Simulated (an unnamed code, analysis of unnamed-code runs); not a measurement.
**Zero-phonon line of the NV- centre in diamond (HSE06 on PBE structures)**

Subject: NV- centre in diamond. Wanted: its zero-phonon line, in one set-up (HSE06 on PBE structures, 128-site cell, PBE lattice, 420 eV, k: the zone centre alone). The model is a cell of 128 host atoms with 1 site emptied and N put on another atom's site. The excitation energy is a difference of total energies with one electron moved up within one spin channel. Exact exchange opens the gap, stiffens bonds and lessens the self-interaction error, at many times the cost.

**The experiment.** Zero-phonon line: 1.945 eV, by low-temperature optical absorption and emission (“NV- - N+ pair centre in 1b diamond”, 2018, arxiv:1807.08889). The calculation is set beside it at the end.

Main program and level: unnamed code; plane-wave PAW DFT, PBE; relaxation of all atoms of a defect supercell.

**1. Set-up**

The cell holds 127 atoms: 126 C and 1 N. Cell: a = 10.102 Å, b = 10.102 Å, c = 10.102 Å, α = 60.0°, β = 60.0°, γ = 60.0°. It derives from C (space group Fd-3m). Nearest the centre at fractional (0.438, 0.438, 0.438): C50 at 1.55 Å, C44 at 1.55 Å, C74 at 1.55 Å, N43 at 1.55 Å, C36 at 2.53 Å, C12 at 2.53 Å, C20 at 2.53 Å, C14 at 2.53 Å. The cell carries charge −1.

The host's primitive cell comes from a first run (plane-wave PAW DFT, PBE; relaxation of the host's cell and atoms): vectors of 2.525, 2.525 and 2.525 Å. That is 5.69 Å³ an atom, 0.4 % over the diffraction cell's volume. The supercell is built on it.

**2. Relaxation, charge −1**

Every later number rests on the structure around the defect, so the atoms are relaxed at the host's lattice first.

Contents of relax/input.yaml:

```yaml
relax:
  f_tol: 0.02
  max_steps: 80
  random_displacement: { amplitude: 0.02, seed: 455 }
crystal:
  lattice:
    - [0.0, 7.14316351, 7.14316351]
    - [7.14316351, 0.0, 7.14316351]
    - [7.14316351, 7.14316351, 0.0]
  atoms:
    - { symbol: C, position: [0.125, 0.125, 0.125] }
    - { symbol: C, position: [0.1875, 0.1875, 0.1875] }
    - { symbol: C, position: [0.125, 0.125, 0.375] }
    - { symbol: C, position: [0.1875, 0.1875, 0.4375] }
    - { symbol: C, position: [0.125, 0.125, 0.625] }
    - { symbol: C, position: [0.1875, 0.1875, 0.6875] }
    - { symbol: C, position: [0.125, 0.125, 0.875] }
    - { symbol: C, position: [0.1875, 0.1875, 0.9375] }
    - { symbol: C, position: [0.125, 0.375, 0.125] }
    - { symbol: C, position: [0.1875, 0.4375, 0.1875] }
    - { symbol: C, position: [0.125, 0.375, 0.375] }
    - { symbol: C, position: [0.1875, 0.4375, 0.4375] }
    - { symbol: C, position: [0.125, 0.375, 0.625] }
    - { symbol: C, position: [0.1875, 0.4375, 0.6875] }
    - { symbol: C, position: [0.125, 0.375, 0.875] }
    - { symbol: C, position: [0.1875, 0.4375, 0.9375] }
    - { symbol: C, position: [0.125, 0.625, 0.125] }
    - { symbol: C, position: [0.1875, 0.6875, 0.1875] }
    - { symbol: C, position: [0.125, 0.625, 0.375] }
    - { symbol: C, position: [0.1875, 0.6875, 0.4375] }
    - { symbol: C, position: [0.125, 0.625, 0.625] }
    - { symbol: C, position: [0.1875, 0.6875, 0.6875] }
    - { symbol: C, position: [0.125, 0.625, 0.875] }
    - { symbol: C, position: [0.1875, 0.6875, 0.9375] }
    - { symbol: C, position: [0.125, 0.875, 0.125] }
    - { symbol: C, position: [0.1875, 0.9375, 0.1875] }
    - { symbol: C, position: [0.125, 0.875, 0.375] }
    - { symbol: C, position: [0.1875, 0.9375, 0.4375] }
    - { symbol: C, position: [0.125, 0.875, 0.625] }
    - { symbol: C, position: [0.1875, 0.9375, 0.6875] }
[... 12 lines left out ...]
    - { symbol: "N", position: [0.375, 0.375, 0.375] }
[... 76 lines left out ...]
    - { symbol: C, position: [0.875, 0.875, 0.125] }
    - { symbol: C, position: [0.9375, 0.9375, 0.1875] }
    - { symbol: C, position: [0.875, 0.875, 0.375] }
    - { symbol: C, position: [0.9375, 0.9375, 0.4375] }
    - { symbol: C, position: [0.875, 0.875, 0.625] }
    - { symbol: C, position: [0.9375, 0.9375, 0.6875] }
    - { symbol: C, position: [0.875, 0.875, 0.875] }
    - { symbol: C, position: [0.9375, 0.9375, 0.9375] }
total_charge: -1
basis:
  ecutwfc: 420
  xc_grid: 2
hamiltonian:
  xc: pbe
kpoints:
  mp_grid: { grid: [1, 1, 1] }
magnetization:
  spin_polarized: true
  initial_magnetization: 2
  spin_locking: { lock_magnetization: hard }
scf:
  occupations: { method: fermi_dirac, width: 0.01 }
  max_iter: 120
output:
  forces: true
checkpoint:
  write: "../relax.run"
  compress: false
  write_wavefunctions: true
  write_every: 100000
```

Started as:

```
dft run input.yaml --threads 4 --pin off --max-ram 7536MiB --backend cpu --events-out ev --progress --plain --runs-dir out
```

Numbers of over 12 decimals in the logs are rounded to 6 here.

Log:

```text
[... repeated set-up lines and file paths are left out, and long positions are rounded to six places ...]
Engine: dft, x86_64-unknown-linux-gnu
Pseudopotentials: kind: paw
Pseudopotential: C, paw, valence charge 4, recommended cutoff 420 eV (normal), C.paw
Pseudopotential: N, paw, valence charge 5, recommended cutoff 420 eV (normal), N.paw
Functional definition: PBE
  parameter kappa = 0.804
  parameter beta = 0.066725
  exchange = pbe_x(kappa = kappa, mu = beta*pi^2/3)
  correlation = pbe_c(beta = beta)
Crystal: 127 atoms, lattice volume = 728.957 Å³
Basis set: ecut = 420 eV, 14211 PW (Γ), exchange–correlation on 144×144×144 points (8 copies of the dense FFT grid, shifted against one another)
Bands: 383, of which v1, the nominal top of the filled ones, is band 255 counted from 1 (254 counted from 0)
Symmetry: 1 space group operations
k-points: 1
Non-local potential: C, projectors of the file, l = 0: 2, l = 1: 2, l = 2: 1
Non-local potential: N, projectors of the file, l = 0: 2, l = 1: 2, l = 2: 1
PAW form: soft (Blöchl's): semilocal exchange-correlation on the pseudo side does not see the compensation charge
PAW one-centre angular grid: C, 110 points (default); XC on 64 Gauss nodes
PAW one-centre angular grid: N, 110 points (default); XC on 64 Gauss nodes
Initial density: superposition of atomic densities (chi_scale 0.1, normalization cell, long waves kept (reshape's long-wave potential 0.20 eV rms))
Starting moments: Σ|m| = 2 μB on 127 of 127 sites
Initial wavefunctions: pseudopotential atomic-orbital guess
Functional: x = pbe(κ = 0.804, μ = 0.219515), c = pbe(β = 0.066725)
SCF iter   1: F=—  HF=-31987.644001 eV  |F-HF|=—  |Δ(HF+E_count)|=         —  Δρ=7.14e-2 (↑7.14e-2 ↓7.07e-2)  dr2=1.04e2  dr2_m=6.78e-1  M=2.000 μB ∫|m|=2.005 μB  β_m=0.30  ethr=3.10e-3  ⟨swp⟩=6.0  Hψ=3272  notcnv=0  defer=62
preconditioner: auto → Resta (q_TF=auto, 2.571 Å⁻¹)  ε∞=4.3  [insulator: Δε(μ)=0.534 eV  Ē_g=17.108 eV  σ=0.010 eV  W_gap=1.00  n_scr=180 (ndim 8)  ℏωp=31.1 eV  f_vac=0.000  D(μ)=0.00/eV (n_scr^D=0)  ε∞_Penn≈4.3]
spin=Collinear: Resta preconditioning applied to the charge; magnetization (m = ρ↑ − ρ↓) channel mixes plain (no charge-response kernel on spin).
SCF iter   2: F=—  HF=-31972.360948 eV  |F-HF|=—  |Δ(HF+E_count)|=    1.53e1  Δρ=5.21e-2 (↑5.21e-2 ↓5.17e-2)  dr2=5.63e1  dr2_m=3.72e-1  M=2.000 μB ∫|m|=2.017 μB  β_m=0.65  ethr=3.10e-3  ⟨swp⟩=3.0  Hψ=1406  notcnv=0  defer=242
SCF iter   3: F=—  HF=-31954.703160 eV  |F-HF|=—  |Δ(HF+E_count)|=    1.77e1  Δρ=4.18e-3 (↑4.17e-3 ↓4.18e-3)  dr2=2.39e-1  dr2_m=9.29e-4  M=2.000 μB ∫|m|=2.157 μB  β_m=0.78  ethr=3.10e-3  ⟨swp⟩=4.0  Hψ=1064  notcnv=0  defer=242
SCF iter   4: F=—  HF=-31955.003070 eV  |F-HF|=—  |Δ(HF+E_count)|=   3.00e-1  Δρ=1.63e-3 (↑1.60e-3 ↓1.63e-3)  dr2=4.54e-2  dr2_m=1.44e-4  M=2.000 μB ∫|m|=2.180 μB  β_m=0.82  ethr=4.68e-5  ⟨swp⟩=3.0  Hψ=1408  notcnv=0  defer=242
SCF iter   5: F=—  HF=-31955.031206 eV  |F-HF|=—  |Δ(HF+E_count)|=   2.81e-2  Δρ=4.81e-4 (↑4.80e-4 ↓4.81e-4)  dr2=5.02e-3  dr2_m=1.47e-5  M=2.000 μB ∫|m|=2.189 μB  β_m=0.75  ethr=8.90e-6  ⟨swp⟩=4.0  Hψ=1104  notcnv=0  defer=242
SCF iter   6: F=—  HF=-31955.032255 eV  |F-HF|=—  |Δ(HF+E_count)|=   1.05e-3  Δρ=8.31e-5 (↑8.31e-5 ↓7.99e-5)  dr2=1.22e-4  dr2_m=2.31e-6  M=2.000 μB ∫|m|=2.192 μB  β_m=0.77  ethr=9.85e-7  ⟨swp⟩=3.0  Hψ=1287  notcnv=0  defer=242
SCF iter   7: F=—  HF=-31955.032426 eV  |F-HF|=—  |Δ(HF+E_count)|=   1.70e-4  Δρ=3.00e-5 (↑2.72e-5 ↓3.00e-5)  dr2=1.06e-5  dr2_m=4.45e-7  M=2.000 μB ∫|m|=2.193 μB  β_m=0.83  ethr=2.39e-8  ⟨swp⟩=2.0  Hψ=1034  notcnv=0  defer=242
SCF iter   8: F=-31955.032446 eV  HF=-31955.032446 eV  |F-HF|=8.90e-8  |Δ(HF+E_count)|=   2.06e-5  Δρ=5.88e-6 (↑5.88e-6 ↓5.43e-6)  dr2=6.66e-7  dr2_m=2.65e-8  M=2.000 μB ∫|m|=2.194 μB  ethr=1.96e-9  ⟨swp⟩=4.0  Hψ=1818  notcnv=0
SCF 1 converged in 8 iterations: F = -31955.032446 eV  dr2 = 6.66e-7
  greatest PAW one-centre occupation: 0.788 electrons in one spin orbital (limit 2), on the N atom at site 42 (counted from 0), in its partial waves of l = 0
relax step   1: F+E_penalty+E_count = -31955.03244600 eV  Δ(F+E_penalty+E_count) = +0.000e0 eV  max|allowed force component| = 2.508e0 eV/Å  Δτ_max = 0.0000 Å  (8 SCF iters, dr2 threshold 1.00e-5 eV, accepted)
[... the SCF cycles and remarks between the steps are left out from here to the last step ...]
relax step   2: F+E_penalty+E_count = -31956.63671620 eV  Δ(F+E_penalty+E_count) = -1.604e0 eV  max|allowed force component| = 1.142e0 eV/Å  Δτ_max = 0.1238 Å  (6 SCF iters, dr2 threshold 1.00e-4 eV, accepted)
relax step   3: F+E_penalty+E_count = -31957.06703208 eV  Δ(F+E_penalty+E_count) = -4.303e-1 eV  max|allowed force component| = 2.941e-1 eV/Å  Δτ_max = 0.0415 Å  (5 SCF iters, dr2 threshold 8.14e-5 eV, accepted)
relax step   4: F+E_penalty+E_count = -31957.07709428 eV  Δ(F+E_penalty+E_count) = -1.006e-2 eV  max|allowed force component| = 3.895e-2 eV/Å  Δτ_max = 0.0153 Å  (4 SCF iters, dr2 threshold 5.74e-6 eV, accepted)
SCF iter   1: F=—  HF=-31957.077375 eV  |F-HF|=—  |Δ(HF+E_count)|=         —  Δρ=6.02e-5 (↑6.02e-5 ↓5.91e-5)  dr2=6.92e-5  dr2_m=6.13e-7  M=2.000 μB ∫|m|=2.253 μB  β_m=0.30  ethr=1.11e-7  ⟨swp⟩=4.0  Hψ=1764  notcnv=0  defer=242
SCF iter   2: F=—  HF=-31957.077325 eV  |F-HF|=—  |Δ(HF+E_count)|=   5.00e-5  Δρ=4.13e-5 (↑4.13e-5 ↓4.05e-5)  dr2=2.86e-5  dr2_m=3.36e-7  M=2.000 μB ∫|m|=2.253 μB  β_m=0.58  ethr=1.36e-8  ⟨swp⟩=1.0  Hψ=882  notcnv=0  defer=242
SCF iter   3: F=—  HF=-31957.077318 eV  |F-HF|=—  |Δ(HF+E_count)|=   7.06e-6  Δρ=6.19e-6 (↑6.19e-6 ↓6.15e-6)  dr2=5.46e-7  dr2_m=1.47e-8  M=2.000 μB ∫|m|=2.253 μB  β_m=0.61  ethr=5.61e-9  ⟨swp⟩=2.0  Hψ=928  notcnv=0  defer=242
SCF iter   4: F=-31957.077318 eV  HF=-31957.077318 eV  |F-HF|=1.43e-9  |Δ(HF+E_count)|=   1.79e-9  Δρ=1.56e-6 (↑1.55e-6 ↓1.56e-6)  dr2=4.21e-8  dr2_m=1.50e-9  M=2.000 μB ∫|m|=2.253 μB  ethr=1.96e-11  ⟨swp⟩=4.0  Hψ=1838  notcnv=0
SCF 5 converged in 4 iterations: F = -31957.077318 eV  dr2 = 4.21e-8
relax step   5: F+E_penalty+E_count = -31957.07731755 eV  Δ(F+E_penalty+E_count) = -2.233e-4 eV  max|allowed force component| = 1.091e-2 eV/Å  Δτ_max = 0.0009 Å  (4 SCF iters, accepted)
NSCF: frozen V_eff on 1 k-points
the band table was solved once a step of the walk had ended and its energy, with any forces and stress, was formed, with the checks that follow a solve (3564 applications of the Hamiltonian). They found nothing against the state; [...]
SCF converged after 4 iterations
Magnetization: 2.0000 μB (256.0000 up, 254.0000 down)
Absolute magnetization: 2.2539 μB (∫|ρ↑−ρ↓|, with the PAW one-centre terms)
Spin contamination: 0.0083 ħ² per cell (⟨S²⟩ above its minimum at these occupations)
Per-site moments (μB) at R_I (Å): [(0.00371846, 0.637627), (-0.000170459, 0.637627), (0.00287825, 0.636121), [... 124 left out ...]
Free energy (F): -31957.077318 eV
Harris-Foulkes:  -31957.077318 eV  (|F-HF|=1.43e-9)
Internal energy: -31957.077318 eV  (E = F + TS)
E sigma→0 (E₀):  -31957.077318 eV
Fermi energy:    15.630990 (↑ 16.254506, ↓ 15.290226) eV
--- Per-component energies (eV) ---
  E_band       = 2138.208021
  E_kinetic    = 11800.064807
  E_local      = -8168.149611  (includes V_loc(G=0)·N_el)
  E_nonlocal   = 3400.636864
  E_hartree    = 1835.665561
  E_xc         = -6201.225629
  E_vxc        = -7700.306877  (∫ρ·V_xc dr)
  E_paw        = -12634.590565  (= ΣΔE_a)
  E_vpaw       = -865.370025  (= ΣTr[D̂ρ^β])
  E_aug_tail   = 0.001262  (compensation charges beyond the density's cutoff)
  E_ewald      = -21989.480006
  E_smearing   = -0.000000  (= −TS)
  E_closure    = -0.000000  (closes the sum)
  E_deformation_potential = -21.292943  (in the stress; not in F)
  Σ components = -31957.077318   (vs F -31957.077318, Δ=0.00e0)
--- Forces (eV/Å), atoms counted from 1 ---
  atom   1  C      0.00037557     0.00040542     0.00019958
  atom   2  C      0.00073627     0.00055074     0.00018658
  [... 9 atoms left out ...]
  atom  12  C     -0.00063417     0.00489993    -0.00443726
  [... 1 atom left out ...]
  atom  14  C      0.00390582    -0.00029800     0.00068802
  [... 21 atoms left out ...]
  atom  36  C      0.00623511    -0.00023286    -0.00593869
  atom  37  C      0.00121550    -0.00035591     0.00198077
  atom  38  C     -0.00109969     0.00317370     0.00138643
  [... 3 atoms left out ...]
  atom  42  C     -0.00079719    -0.00311030     0.00207386
  atom  43  N     -0.01091002    -0.00889415     0.00030852
  atom  44  C     -0.00272007    -0.00322330    -0.00318409
  [... 5 atoms left out ...]
  atom  50  C     -0.00247648    -0.00370605    -0.00193095
  [... 23 atoms left out ...]
  atom  74  C     -0.00331791    -0.00299998    -0.00305382
  [... 53 atoms left out ...]
  max |Σ_I F_I| component: 2.28e-5 eV/Å
--- Band table (eV) ---
  k-point 0 ↑: bands = ["-8.3984", "-7.2175", "-6.6960", "-6.6787", [... 375 left out ...] "24.4256", "24.4256", "24.4344", "24.4346"]
  k-point 0 ↓: bands = ["-8.3881", "-7.2126", "-6.6919", "-6.6698", [... 375 left out ...] "24.4358", "24.4359", "24.4463", "24.4465"]
--- Relaxed structure (5 steps of the walk, 5 accepted, 0 SCFs on fresh bases) ---
  F+E_penalty+E_count = -31957.07731755 eV   max|allowed force component| = 1.091e-2 eV/Å
  atoms:
    - { symbol: C, position: [0.124889, 0.124961, 0.124862] }
    - { symbol: C, position: [0.187358, 0.187429, 0.187331] }
    [... 9 atoms left out ...]
    - { symbol: C, position: [0.190792, 0.434506, 0.434387] }
    [... 1 atom left out ...]
    - { symbol: C, position: [0.190591, 0.437081, 0.685943] }
    [... 21 atoms left out ...]
    - { symbol: C, position: [0.434437, 0.190867, 0.434384] }
    - { symbol: C, position: [0.374401, 0.127910, 0.623343] }
    - { symbol: C, position: [0.437008, 0.190658, 0.685951] }
    [... 3 atoms left out ...]
    - { symbol: C, position: [0.434417, 0.434480, 0.190802] }
    - { symbol: N, position: [0.368748, 0.368824, 0.368768] }
    - { symbol: C, position: [0.371517, 0.371585, 0.638515] }
    [... 5 atoms left out ...]
    - { symbol: C, position: [0.371519, 0.638599, 0.371496] }
    [... 23 atoms left out ...]
    - { symbol: C, position: [0.638536, 0.371590, 0.371492] }
    [... 53 atoms left out ...]
```

Elapsed: 40 s, on 4 threads of Intel Xeon Platinum 8488C (Sapphire Rapids), shared host; peak memory 2 GiB; 2.5 min of CPU time.

Relaxation path:

```
step  energy less that of the first step (eV)  largest force component (eV/Å)
   1                                   0.0000                          2.5085
   2                                  -1.6043                          1.1416
   3                                  -2.0346                          0.2941
   4                                  -2.0446                          0.0390
   5                                  -2.0449                          0.0109
```

The atoms that moved most (Å, from the sites as typed, ahead of the random displacement):

```
atom      dx      dy      dz  length
 N43  -0.089  -0.089  -0.089   0.154
 C44   0.072   0.072  -0.050   0.113
 C74  -0.050   0.072   0.072   0.113
 C50   0.072  -0.050   0.072   0.113
 C42   0.002   0.002  -0.044   0.044
 C36   0.002  -0.044   0.002   0.044
 C12  -0.044   0.002   0.002   0.044
 C67   0.019  -0.014   0.011   0.026
```

The atoms nearest to the centre after the run:

```
atom  distance (Å)
 C44         1.658
 C74         1.658
 C50         1.659
 N43         1.700
 C38         2.502
 C67         2.502
 C14         2.502
 C73         2.502
 C20         2.503
 C49         2.503
 C45         2.522
 C75         2.523
 C51         2.523
 C36         2.523
 C42         2.523
 C12         2.523
```

Read from the output:

```
free energy                           : -31957.0773 eV
total moment                          : 2 μB
integral of the absolute spin density : 2.254 μB
spin contamination                    : 0.008322
```

The relaxation ends 16 meV an atom lower than the displaced start, with a largest force component of 0.011 eV/Å.

(Part 1 of 3 ends here.)

[Logs are printed without paths, hosts, clocks, repeated set-up lines and the standing remarks that a program may print on its own settings, such as how far it seeks lower states.]

[Hosts, paths, dates, database ids (printed as entryN), source tags and the programs' standing remarks are cut or masked in the printed files.]

[For some hosts the program warned that the k-mesh of the response run may be too coarse for force constants and the static dielectric constant; such warnings are not shown here.]
